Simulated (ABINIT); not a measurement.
Crystal: MgTe.

```
CELL_PARAMETERS angstrom
4.52000 0.00000 0.00000
-2.26000 3.91443 0.00000
0.00000 0.00000 7.33000
ATOMIC_POSITIONS crystal
Te 0.66667 0.33333 0.88500
Te 0.33333 0.66667 0.38500
Mg 0.66667 0.33333 0.50000
Mg 0.33333 0.66667 0.00000
```

Base run:

```yaml
Program: ABINIT 10.8.3 (patched build)
Functional: LDA
Potentials_or_basis: PseudoDojo NC SR LDA v0.4.1 standard
Cutoff: 1143 eV
k_mesh: 5 × 5 × 3
Occupations: fermi-dirac, width 0.05 eV
Spin: no spin polarisation
```

Its results: band gap on the k mesh 2.31 eV, direct; pressure -0.1 GPa; largest force 0.221 eV/Å.

Problem. The run is repeated on the same cell with these changes: functional from LDA to PBEsol; potentials or basis from PseudoDojo NC SR LDA v0.4.1 standard to PseudoDojo NC SR PBEsol v0.4.1 standard; cutoff from 1143 eV to 1034 eV. What comes out?

Solution. Band gap on the k mesh 2.42 eV, direct; pressure 0.9 GPa; largest force 0.226 eV/Å.

Caveats: spin-orbit coupling is left out, which moves the levels of the heavy elements.

Wall time of the runs with 4 atoms in the input: PBEsol single point, 1.8 min on one thread of Arm Neoverse V2; LDA single point, 2.5 min on one thread of Arm Neoverse V1. The times give a sense of scale, and aren't a controlled comparison. The hosts were shared with other jobs, which can slow a run.
